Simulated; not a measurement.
ThRu2 under changes of volume

One of the cells (19.042 Å³/atom); the others are scaled copies at fixed shape and fractional positions:

```
Th Ru
1.0
     0.00000    3.85134    3.85134
     3.85134    0.00000    3.85134
     3.85134    3.85134    0.00000
Th Ru
2 4
Direct
  0.75000 0.75000 0.75000
  0.50000 0.50000 0.50000
  0.12500 0.62500 0.12500
  0.12500 0.12500 0.62500
  0.62500 0.12500 0.12500
  0.12500 0.12500 0.12500
```

```yaml
Program: an electronic-structure code
Functional: PBE
Potentials_or_basis: built-in PAW
Cutoff: "420 eV (not typed: the program's choice for these potentials)"
k_mesh: 6 × 6 × 6
Occupations: fermi-dirac, width 0.05 eV
Spin: no spin polarisation
```

| volume (Å³/atom) | energy over the lowest point (meV/atom) | pressure (GPa) |
| --- | --- | --- |
| 17.922 | 22.35 | 9.0 |
| 18.295 | 6.59 | 4.8 |
| 18.669 | 0.00 | 1.1 |
| 19.042 | 1.64 | -2.3 |
| 19.415 | ? | ? |
| 19.789 | 26.42 | -8.0 |

Q: What does the run at 19.415 Å³/atom give?

A: Energy over the lowest point 10.70 meV/atom; pressure -5.3 GPa.

Worked out: A Birch-Murnaghan fit of order 3 (a polynomial in V^(-2/3)) to the other rows has its minimum at 18.78 Å³/atom with B0 = V·E''(V) = 172 GPa and B' = 4.4. It gives 10.68 meV/atom at 19.415 Å³/atom, against the run's 10.70, and -dE/dV = -5.4 GPa, against -5.3.

Energies are extrapolated to zero smearing.

Cost: 6 timed runs behind this (PBE single point; inputs of 6 atoms) took 3 to 4.3 s of wall time each (median 3.3 s), on 2 threads of Arm Neoverse V1. Launch command: `dft run input.yaml --threads 2 --pin off --max-ram 5120MiB --backend cpu --events-out ev --progress --plain --runs-dir out`. The hosts were shared with other jobs. The program was a development build.
